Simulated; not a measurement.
Set up this calculation, as the native input.

| Quantity | Value |
| --- | --- |
| Task | single point |
| Functional | HSE06 |
| Dispersion | D3(BJ) |
| Potentials or basis | PseudoDojo standard (PBE files) |
| Cutoff | 1116 eV |
| Density cutoff | 4463 eV |
| k mesh | 5 × 5 × 5 |
| Occupations | methfessel-paxton, width 0.05 eV |
| Spin | no spin polarisation |

TaC:

```
Ta C
1.0
     0.00000    2.22300    2.22300
     2.22300    0.00000    2.22300
     2.22300    2.22300    0.00000
Ta C
1 1
Cartesian
  0.0000 0.0000 0.0000
  2.2230 2.2230 2.2230
```

These files were run (other wordings do the same):

input.yaml

```yaml
crystal:
  lattice:
    - [0.0, 2.223, 2.223]
    - [2.223, 0.0, 2.223]
    - [2.223, 2.223, 0.0]
  atoms:
    - { symbol: Ta, position: [0.0, 0.0, 0.0] }
    - { symbol: C, position: [0.5, 0.5, 0.5] }
hamiltonian:
  xc: hse06
  pseudopotentials: { kind: nc, accuracy: standard }
  dispersion: d3bj
kpoints:
  mp_grid: { grid: [5, 5, 5] }
scf:
  occupations: { method: methfessel_paxton, width: 0.05 }
output:
  forces: true
  stress: true
  eigenvalues: true
  write_density: true
  write_potential: true
  elf: true
  volumetric_format: npy
```

Potentials or basis: PseudoDojo standard (PBE files).

The run is started by

```bash
$ dft run input.yaml --threads 1 --pin off --max-ram 2560MiB --backend cpu --events-out ev --progress --plain --runs-dir out
```

It gave:

* Pressure: -6.5 GPa
* Band gap on the k mesh: none (metal or under the smearing width)

Caveat: the k mesh is coarse (spacing up to 0.49 Å⁻¹), so the values aren't converged, least of all with exact exchange; the potentials were made for another functional, which shifts forces and pressure; pairwise dispersion overbinds metals, which lowers pressure and volume; the thresholds are loose for stress.

Run time: 23 s on 1 thread of Arm Neoverse V1, with other jobs on the host, peak memory 0.68 GiB.
